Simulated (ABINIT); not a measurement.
HgSe:

```xyz
2
Lattice="0.0000 2.9046 2.9046 2.9046 0.0000 2.9046 2.9046 2.9046 0.0000" Properties=species:S:1:pos:R:3 pbc="T T T"
Hg    0.0000    0.0000    0.0000
Se    2.9046    2.9046    2.9046
```

Measurements of this composition are mostly on another form, of space group No. 216.

Base run:

```yaml
Program: ABINIT 10.8.3 (patched build)
Functional: LDA
Potentials_or_basis: JTH PAW PBE v2.0
Cutoff: 626 eV
k_mesh: 8 × 8 × 8
Occupations: fermi-dirac, width 0.05 eV
Spin: no spin polarisation
```

Its results: band gap on the k mesh none (metal or under the smearing width); pressure -6.2 GPa.

Q: After a change of settings the same cell gave: band gap on the k mesh none (metal or under the smearing width); pressure -4.2 GPa. Which change was it?
A. functional from LDA to BLYP
B. functional from LDA to PBEsol
C. functional from LDA to revPBE
D. functional from LDA to RPBE

A: B.

PBEsol binds less tightly than LDA, so the same cell stands under more pressure.

Caveats: the PAW data sets were made with another functional, which shifts forces and pressure a little.

Runs at the PBE level aren't shown here.

Run times: 8 timed runs behind this (inputs of 2 atoms) took 61 to 95 s of wall time each (median 76 s), on one thread of Arm Neoverse N1. Of these: revPBE single point, 61 s; LDA single point, 64 s; RPBE single point, 75 s; BLYP single point, 77 s; PBEsol single point, 95 s. Each time covers all that its run computed. The hosts were shared with other jobs.
